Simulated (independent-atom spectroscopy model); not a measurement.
**Microprobe k-ratios of Si₂CN₄**

Material: Si₂CN₄, density 2.322 g/cm³ (from a cell in the Crystallography Open Database). k-ratios are calculated against notional pure-element standards by Monte Carlo with 8000 tracks; absorption is included, secondary fluorescence is not, and H to Be give no line. Absorption of lines under 1 keV comes from tables that are poor there, so their k-ratios are uncertain by tens of per cent; lines near an edge of the matrix are ill-defined too.

Beam 15 keV at normal incidence, take-off angle 40°.

```tsv
line	mass share (%)	k-ratio	k / mass fraction	escaping fraction	mean depth (nm)
Si Kα	45.2	0.401	0.89	0.86	810
C Kα	9.7	0.0169	0.17	0.07	910
N Kα	45.1	0.112	0.25	0.14	900
```

Run: 0.54 s of CPU time on 1 thread of Intel(R) Xeon(R) Processor @ 2.60GHz (shared host), peak memory 0.87 GiB. The time includes the standards where they had not yet been cached.
